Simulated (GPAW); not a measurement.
Set up this calculation in GPAW 26.7.0, as an ASE script.

```
Task                : relaxation of cell and atoms
Functional          : PBEsol
Dispersion          : D3(BJ)+ATM
Potentials or basis : PAW data sets generated in the run's folder for this functional
Cutoff              : 600 eV
Basis               : pw
k mesh              : 8 × 8 × 4
Occupations         : fermi-dirac, width 0.05 eV
Spin                : no spin polarisation
Maxiter             : 150
Optimizer           : BFGS
Fmax                : 0.02 eV/Å
Max steps           : 60
Convergence         : density=1e-05 forces=0.0001
```

The system is Pt.

```
Pt
1.0
     2.76067    0.00000    0.00000
    -1.38033    2.39081    0.00000
     0.00000    0.00000    4.79213
Pt
2
Cartesian
  0.0000 1.5939 1.1980
  1.3803 0.7969 3.5941
```

This isn't the form of Pt at room conditions, which is fcc.

These files were run (other wordings do the same):

run.py

```python
from ase import Atoms
from ase.calculators.mixing import SumCalculator
from ase.filters import FrechetCellFilter
from ase.io import write
from ase.optimize import BFGS
from dftd3.ase import DFTD3
from gpaw import GPAW, PW, setup_paths

setup_paths.insert(0, '.')

atoms = Atoms(['Pt', 'Pt'],
              cell=[[2.7606656158, 0.0, 0.0],
                    [-1.3803328079, 2.3908065546, 0.0],
                    [0.0, 0.0, 4.792134]],
              scaled_positions=[[0.3333333333, 0.6666666667, 0.25],
                                [0.6666666667, 0.3333333333, 0.75]],
              pbc=True)

calc = GPAW(mode=PW(600),
            xc='PBEsol',
            kpts={'size': (8, 8, 4), 'gamma': True},
            occupations={'name': 'fermi-dirac', 'width': 0.05},
            nbands=29,
            convergence={'density': 1e-05, 'forces': 0.0001},
            maxiter=150,
            txt='gpaw.txt')
atoms.calc = SumCalculator([calc, DFTD3(damping='d3bj', params_tweaks=dict(method='pbesol', atm=True))])
opt = BFGS(FrechetCellFilter(atoms), trajectory='relax.traj', logfile='-')
done = opt.run(fmax=0.02, steps=60)
calc.write('gs.gpw')
write('result.traj', atoms)
print('Converged:', done)
print('Cell:', atoms.cell.cellpar().round(4))
print('Volume:', round(atoms.get_volume(), 4))
print(atoms.get_scaled_positions().round(5))
```

Potentials or basis: PAW data sets generated in the run's folder for this functional, pw.

Command:

```bash
$ gpaw-setup -f PBEsol Pt
$ OMP_NUM_THREADS=1 python run.py
```

It gave:

```
Relaxed volume                         : 14.83 Å³/atom
Relaxed cell                           : a = 2.725 Å, b = 2.725 Å, c = 4.611 Å, α = 90.00°, β = 90.00°, γ = 120.00°
Space group after relaxing (to 0.05 Å) : P6_3/mmc (No. 194)
Energy gained by relaxing              : 55.6 meV/atom
Ionic steps                            : 7
Pressure after relaxing                : 0.0 GPa
Band gap on the k mesh                 : none (metal or under the smearing width)
Dispersion energy per atom             : -0.648 eV
```

Caveat: the real-space grid changes only in steps as the cell moves; pairwise dispersion overbinds metals, which lowers pressure and volume.

Run time: 110 s on 1 thread of Arm Neoverse V1, on a shared host, peak memory 0.25 GiB.
